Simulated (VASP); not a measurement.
TePtSe, 3 atoms in the cell. It takes space group P3m1 (No. 156, trigonal). The conventional cell has a = 3.908 Å, b = 3.908 Å, c = 5.342 Å, α = 90.00°, β = 90.00°, γ = 120.00°. Pt (site symmetry 3m) is surrounded by 3 Se at 2.59 Å and 3 Te at 2.65 Å. Se (site symmetry 3m) is surrounded by 3 Pt at 2.59 Å. Te (site symmetry 3m) is surrounded by 3 Pt at 2.65 Å. The cell comes from a database or a generator and needn't be the stable form of this composition.

| Quantity | Value |
| --- | --- |
| Program | VASP 6.6.1 |
| Task | single point |
| Functional | PBEsol |
| Potentials or basis | VASP PAW PBE potentials, release 64 (Pt, Se, Te) |
| Cutoff | 520 eV |
| k mesh | 6 × 6 × 4 |
| Occupations | gaussian, width 0.05 eV |
| Spin | collinear spin, zero start |
| Starting moments | [0.0, 0.0, 0.0] μB |
| Hubbard terms | Pt d U = 7 eV |
| Further INCAR settings | ALGO = Normal; EDIFF = 1e-07; NBANDS = 22 |

Potentials or basis: VASP PAW PBE potentials, release 64 (Pt, Se, Te).

Command:

```bash
$ cat potpaw_PBE.64/Pt/POTCAR potpaw_PBE.64/Se/POTCAR potpaw_PBE.64/Te/POTCAR > POTCAR
$ mpirun -np 1 vasp_std > vasp.out
```

Hardware: 1 thread of AMD EPYC 9R45 96-Core Processor (Zen 5), on a shared host.

Q: Estimate the wall time of this run.

A: It took 49 s on 1 thread of AMD EPYC 9R45 96-Core Processor (Zen 5), with other jobs on the host, peak memory 0.22 GiB. Counts: scf iterations 16, k points 24.
